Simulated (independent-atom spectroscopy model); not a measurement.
## Electron backscattering and penetration of LiSbO₃

Material: LiSbO₃, density 5.446 g/cm³ (from a DFT-relaxed cell). Simulated by single-scattering Monte Carlo in a thick homogeneous target (6000 tracks per energy, so values carry statistical noise): Dirac partial-wave elastic cross sections of free atoms and continuous slowing down by the Joy-Luo formula, without straggling or secondary electrons. Tracks are followed down to 3 % of the beam energy or 100 eV, whichever is larger.

Input settings:

```yaml
task: "sem"
elements: ["Li", "Sb", "O"]
counts: [1, 1, 3]
density: 5.446   # g/cm^3
beam_energy: [7, 15, 20]   # keV
tilt: 45   # deg
```

Beam tilt 45° from the normal.

| beam (keV) | backscatter coefficient | mean exit energy / beam energy | depth holding 99 % of tracks (nm) | median deposition depth (nm) | radius holding 90 % of exits (nm) |
| --- | --- | --- | --- | --- | --- |
| 7 | 0.41 | 0.72 | 290 | 80 | 180 |
| 15 | 0.41 | 0.73 | 990 | 280 | 600 |
| 20 | 0.42 | 0.74 | 1600 | 450 | 940 |

Run: 1.0 s of CPU time on 1 thread of Intel(R) Xeon(R) Processor @ 2.60GHz (shared host), peak memory 0.87 GiB.
